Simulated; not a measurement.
# TiRu: properties at the relaxed cell

One table from this session's results is given with a row withheld; the runs are named, their logs left out.

Program: an electronic-structure code. Level of theory: DFT PBE, scalar-relativistic, plane waves, PAW. These are calculated values, not measurements.

1 further run of the same task is left out (set aside as unsound or not needed).

**The system as given**

The structure is cubic, space group Pm-3m (No. 221). Conventional cell: a = 3.081 Å, b = 3.081 Å, c = 3.081 Å, α = 90.00°, β = 90.00°, γ = 90.00°. Around Ti (site symmetry m-3m) lie 8 Ru at 2.67 Å. Around Ru (site symmetry m-3m) lie 8 Ti at 2.67 Å.

Coordinates:

```cif
data_structure
_symmetry_space_group_name_H-M 'P 1'
_symmetry_Int_Tables_number 1
_cell_length_a 3.0813
_cell_length_b 3.0813
_cell_length_c 3.0813
_cell_angle_alpha 90.000
_cell_angle_beta 90.000
_cell_angle_gamma 90.000
_cell_volume 29.26
loop_
_atom_site_label
_atom_site_type_symbol
_atom_site_fract_x
_atom_site_fract_y
_atom_site_fract_z
_atom_site_occupancy
Ti1 Ti 0.50000 0.50000 0.50000 1
Ru1 Ru 0.00000 0.00000 0.00000 1
```

This cell was relaxed beforehand with the same method: volume 14.63 Å³/atom, gap on the mesh none (metal).

Set-up of the first run:

input.yaml

```yaml
crystal:
  lattice:
    - [3.0813333657, 0.0, 0.0]
    - [0.0, 3.0813333657, 0.0]
    - [0.0, 0.0, 3.0813333657]
  atoms:
    - { symbol: Ti, position: [0.5, 0.5, 0.5] }
    - { symbol: Ru, position: [0.0, 0.0, 0.0] }
basis:
  ecutwfc: 420
kpoints:
  mp_grid: { grid: [14, 14, 14] }
  band_path:
    path:
      - [[0.0, 0.0, 0.0], [0.0, 0.5, 0.0], [0.5, 0.5, 0.0], [0.0, 0.0, 0.0], [0.5, 0.5, 0.5], [0.0, 0.5, 0.0]]
      - [[0.5, 0.5, 0.5], [0.5, 0.5, 0.0]]
    npoints: 14
hamiltonian:
  xc: pbe
scf:
  occupations: { method: gaussian, width: 0.1 }
  n_extra_bands: 6
output:
  forces: true
  stress: true
  eigenvalues: true
  populations: true
  dos: { projected: true, de: 0.02, nscf_kmesh: { grid: [21, 21, 21] } }
  bader: true
  write_density: true
  write_potential: true
  elf: true
  volumetric_format: npy
```

Launch:

```console
> dft run input.yaml --threads 1 --pin off --max-ram 2560MiB --backend cpu --events-out ev --progress --plain --runs-dir out
```

Steps of the session up to this table: Static run: bands, density of states and charges; Back to the database's cell; Volume × 0.97; Volume × 1.03; Point at V/V0 = 0.94; Point at V/V0 = 1.06; Volume × 0.91; Volume × 1.10; Point at V/V0 = 0.88.

One table of the session follows, with a row left open; its other results are not shown here.

It belongs to the step «Fit of the equation of state». 

| volume (Å³/atom) | energy above the lowest point (meV/atom) | pressure (GPa) |
| --- | --- | --- |
| 12.873 | 177.4 | 36.07 |
| 13.312 | 94.2 | 24.86 |
| 13.750 | 39.4 | 15.23 |
| 14.189 | 9.3 | 7.00 |
| 14.628 | 0.0 | -0.01 |
| 15.067 | 8.5 | -5.96 |
| 15.506 | ? | ? |
| 16.091 | 82.8 | -16.60 |

**Question.** Estimate the row for volume (Å³/atom) = 15.506.

Worked estimate for «energy above the lowest point (meV/atom)». A straight line through the neighbours (15.067, 8.5) and (16.091, 82.8) gives 8.5 + (82.8 − 8.5) × (15.506 − 15.067) / (16.091 − 15.067) = 40.4; a parabola fitted to 3 rows on both sides gives 31.0.

The run gave: energy above the lowest point (meV/atom): 31.9; pressure (GPa): -11.01. In «energy above the lowest point (meV/atom)» the line misses by +8.5 and the parabola by -0.9.

Limits of these values: The projections leave out shells that the potentials don't hold, such as empty d states.

Wall times with 2 atoms in the input, where recorded: PBE single point (9 runs), 2.3 to 12 s each; PBE cell relaxation, 33 s. They ran on one thread of Arm Neoverse N1 or Intel Xeon 6975P-C (Granite Rapids), where recorded. This isn't a like-for-like benchmark. Some hosts were shared with other jobs. The program was a development build.
